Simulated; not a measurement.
A 4-atom cell of C (R-3m) from a materials database, relaxed with r2SCAN+rVV10, was run under altered settings. All numbers are computed, without spin polarisation but where a row says otherwise.

```
CELL_PARAMETERS angstrom
1.22751 0.70870 6.91417
-1.22751 0.70870 6.91417
0.00000 -1.41740 6.91417
ATOMIC_POSITIONS crystal
C 0.91911 0.91911 0.91911
C 0.25245 0.25245 0.25245
C 0.74755 0.74755 0.74755
C 0.08089 0.08089 0.08089
```

The base run's other keys:
```yaml
kpoints:
  mp_grid: { grid: [8, 8, 8] }
hamiltonian:
  xc: pbe
scf:
  occupations: { method: fixed }
  n_extra_bands: 5
```

It takes 6 iterations with 695 plane waves at 420 eV and 65 k points, and leaves a mean stress of +4.64 GPa. The gap over this mesh is 1.368 eV. It ran on 4 threads of Intel(R) Xeon(R) Processor @ 2.50GHz (Skylake/Cascade Lake) (shared host).

Outcomes, with energy and stress as changes against the base:
```tsv
setting	outcome	ΔF (meV/atom)	Δ mean stress (GPa)	gap on the mesh (eV)	iterations	wall time
scf.occupations: fermi_dirac 0.05	converged	0.0	0.00	1.368	6	1.2 s
scf.occupations: cold 0.2	converged	0.0	0.00	1.368	6	1.2 s
scf.mixing.ndim: 1	converged	0.0	0.00	1.368	17	1.8 s
basis.ecutwfc: 250	converged, warned	+517	+11.07	1.345	7	0.92 s
kpoints.mp_grid.grid: [3, 3, 3]	converged	+229	+1.19	0.237	7	0.59 s
scf.occupations: methfessel_paxton 0.001	converged	0.0	0.00	1.368	6	1.2 s
kpoints.mp_grid.grid: [2, 2, 2]	converged	+1049	+12.56	3.178	7	0.48 s
hamiltonian.dispersion: d3bj	converged	-151	-1.14	1.368	6	1.1 s
scf.occupations: cold 0.001	converged	0.0	0.00	1.368	6	1.2 s
basis.ecutwfc: 750	converged	-3.6	-0.03	1.368	6	2.1 s
basis.ecutwfc: 900	converged	-3.6	-0.03	1.368	6	2.8 s
hamiltonian.dispersion: rvv10	refused	–	–	–	–	0.05 s
magnetization.initial_magnetization: 6.0	refused	–	–	–	–	0.11 s
```
A dash marks a value that wasn't obtained or can't be compared. Stress is positive in compression. The base took 1.2 s.

- basis.ecutwfc: 250. 311 plane waves in place of 695. The free energy moves by +517 meV an atom, the mean stress by +11.07 GPa and the gap on the mesh by -0.023 eV (to 1.345). The basis is too small: these are errors of the cutoff. Warned: cutoff below recommended.
- kpoints.mp_grid.grid: [3, 3, 3]. The free energy moves by +229 meV an atom, the mean stress by +1.19 GPa (single components by up to 6.0) and the gap on the mesh by -1.131 eV (to 0.237). The mesh is too coarse.
- kpoints.mp_grid.grid: [2, 2, 2]. The free energy moves by +1049 meV an atom, the mean stress by +12.56 GPa and the gap on the mesh by +1.811 eV (to 3.178). The gap changes mostly because other points are sampled; a mesh that misses a band edge overestimates it. The mesh is too coarse.
- hamiltonian.dispersion: d3bj. The free energy moves by -151 meV an atom, the mean stress by -1.14 GPa (single components by up to 3.2) and the gap on the mesh by 0.000 eV (to 1.368). A pairwise correction adds to energy, forces and stress and leaves the bands alone.
- hamiltonian.dispersion: rvv10. The input is refused before any iteration. Error: inconsistent input (hamiltonian.dispersion, hamiltonian.xc): `dispersion: rvv10` has no transferable b for PBE exchange — Sabatini et al. (2013) fitted b=6.3 to rPW86, and the PBE refits of Peng & Perdew (2017) are task-dependent (b=6.6 S22 / b=10.0 layered). Use `xc: {exchange: rpw86, correlation […]
- magnetization.initial_magnetization: 6.0. It is rejected at once. Error: inconsistent input (scf.occupations.method, magnetization): a σ = 0 step fill (method: fixed, or a smearing width below the step floor) with no hard lock on the total moment puts the same N_el/2 bands in each spin channel, which gives a total moment of zero, but the starting moments sum to +6.0000 μB […]

Within 1 meV an atom, 0.1 GPa and 0.005 eV of the base stay: scf.occupations: fermi_dirac 0.05; scf.occupations: cold 0.2; scf.mixing.ndim: 1; scf.occupations: methfessel_paxton 0.001; scf.occupations: cold 0.001.
